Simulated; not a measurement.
## Several inputs for LiZnAsH2O5

Cell: a COD entry, its atoms then relaxed with PBE in this cell.

Space group Pna2_1 (No. 33); a = 10.8631, b = 8.3012, c = 5.1605 Å.

| site | Wyckoff | site symmetry | x | y | z |
| --- | --- | --- | --- | --- | --- |
| Li | 4a | 1 | 0.3214 | 0.1705 | 0.7583 |
| Zn | 4a | 1 | 0.3777 | 0.3676 | 0.2582 |
| H9 | 4a | 1 | 0.5421 | 0.1652 | 0.8337 |
| H13 | 4a | 1 | 0.5233 | 0.0358 | 0.6091 |
| As | 4a | 1 | 0.1709 | 0.0783 | 0.2522 |
| O21 | 4a | 1 | 0.0450 | 0.1848 | 0.1581 |
| O25 | 4a | 1 | 0.2962 | 0.1728 | 0.1261 |
| O29 | 4a | 1 | 0.1868 | 0.0625 | 0.5814 |
| O33 | 4a | 1 | 0.1652 | 0.8876 | 0.1248 |
| O37 | 4a | 1 | 0.4872 | 0.0815 | 0.7671 |

One atom of each set is listed.

Reference run. Computed with an electronic-structure code: DFT, PBE, plane waves and PAW, scalar-relativistic, 420 eV cutoff, Γ-centred 2×3×4 k-points, Fermi–Dirac smearing 0.02 eV.

It gives V_zz (10²¹ V/m²) O37 -14.02 (η 0.84), H9 3.83 (η 0.10), Zn -2.29 (η 0.37), among others. Each of these runs changes the input as listed (caps on SCF iterations aside):

A. magnetization: not typed → {spin_polarized: true}
B. scf.initial_density.chi_scale: not typed → 0.0

(1) How does each run end, and how far do the gradients move?

## Answers

(1) 

```
run   O37 V_zz (η)  H9 V_zz (η)   Zn V_zz (η)  largest change of a gradient tensor, all atoms       note
  A  -14.02 (0.84)  3.83 (0.10)  -2.29 (0.37)                                            0.00  converged
  B  -14.02 (0.84)  3.83 (0.10)  -2.29 (0.37)                                            0.00  converged
```

None of them moves a gradient tensor by more than 0.01.

On the reference run: With these PAW files V_zz is typically within 2 to 3 % of all-electron values, but misses above 10 % occur on Li. The lattice is static: at room temperature water may turn and average the couplings of its hydrogen.

Run times: 3 timed runs behind this (inputs of 40 atoms) took 62 s to 5.1 min of wall time each, on 4 threads of Arm Neoverse V1. Launch command: `dft run input.yaml --threads 4 --pin off --max-ram 8192MiB --backend cpu --events-out ev --progress --plain --runs-dir out`. The hosts were shared, so the times are rough. The program was a development build.
